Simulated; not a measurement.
Clean, relaxed (101) surface of WS2, space group R3m (No. 160) (top face towards +c; atoms held fixed, by place in the list: 1, 2, 3, 4, 5, 6, 7, 8):

```
CELL_PARAMETERS angstrom
6.31441 0.00000 0.00000
-1.57860 6.10769 0.00000
0.00000 0.00000 23.54317
ATOMIC_POSITIONS crystal
S 0.57529 0.30116 0.36104
S 0.07529 0.30116 0.36104
S 0.44799 0.79195 0.38097
S 0.94799 0.79195 0.38097
W 0.26718 0.06872 0.40929
W 0.76718 0.06872 0.40929
S 0.84199 0.36796 0.47587
S 0.34199 0.36796 0.47587
S 0.71696 0.86782 0.49789
S 0.21696 0.86782 0.49789
W 0.53581 0.14320 0.52712
W 0.03581 0.14320 0.52712
S 0.11425 0.45698 0.59332
S 0.61425 0.45698 0.59332
S 0.98264 0.93052 0.61688
S 0.48264 0.93052 0.61688
W 0.80313 0.21250 0.63324
W 0.30313 0.21250 0.63324
```

Level of theory: DFT PBE+D3(BJ), scalar-relativistic, plane waves, PAW. Settings: cutoff 420 eV, Γ-centred mesh 5×5×1 on the computed 18-atom cell, Gaussian smearing of 0.05 eV; no spin polarisation. The cell repeats along c with a dipole correction in the vacuum.

With the adsorbate the run is spin-polarised, so any moments that the slab's own atoms take up count into E_ads.

O (atom) is adsorbed on the top face, one adsorbate per 38.6 Å², and relaxed from 2 starting sites (fractions of a and b). The adsorption energy is E(slab + adsorbate) − E(slab) − E(free adsorbate, spin-polarised where open-shell). Heights count from the highest slab atom after relaxation. Δφ is the top face's. Δp counts per cell along +c. Bonded neighbours lie within 1.25 times the sum of covalent radii (1.35 for H) and, on that scale, within 12 % of the closest. With the adsorbate the cell is lengthened along c to keep the vacuum.

```json
{"start": "top (W) at (0.30, 0.21)", "ends at": "(0.32, 0.27), 1 bonded neighbour (W)", "E_ads (eV)": "-7.82", "height (Å)": "1.70", "shortest contact": "O–W 1.73 Å", "Δφ (eV)": "+0.94", "Δp (e·Å)": "-0.207"}
{"start": "hollow (W-W-S) at (0.03, 0.12)", "ends at": "(0.06, 0.26), 2 bonded neighbours (W)", "E_ads (eV)": "-8.02", "height (Å)": "1.43", "shortest contact": "O–W 1.97 Å", "Δφ (eV)": "+0.30", "Δp (e·Å)": "-0.073"}
```

Among the sites tried, the lowest end comes from the hollow (W-W-S) at (0.03, 0.12) start; other sites may lie lower.

Each end is the local minimum or symmetric point that its start leads to. The slab is only 6.5 Å thick, so the energies aren't converged with thickness.

The ends differ in their magnetic moment (0.1, 0.8 μB a cell), so part of the order can come from the spin state that each run reached.

An atom lies near a switch of its D3 coefficient C6 between reference coordination numbers, so the dispersion energy changes steeply there and can make or shift the minimum.

The reference crystal is a form of WS2, which isn't its usual structure.

Cost: 3 runs of about 90 core-minutes in all, on Intel Xeon 6975P-C (Granite Rapids) (shared hosts).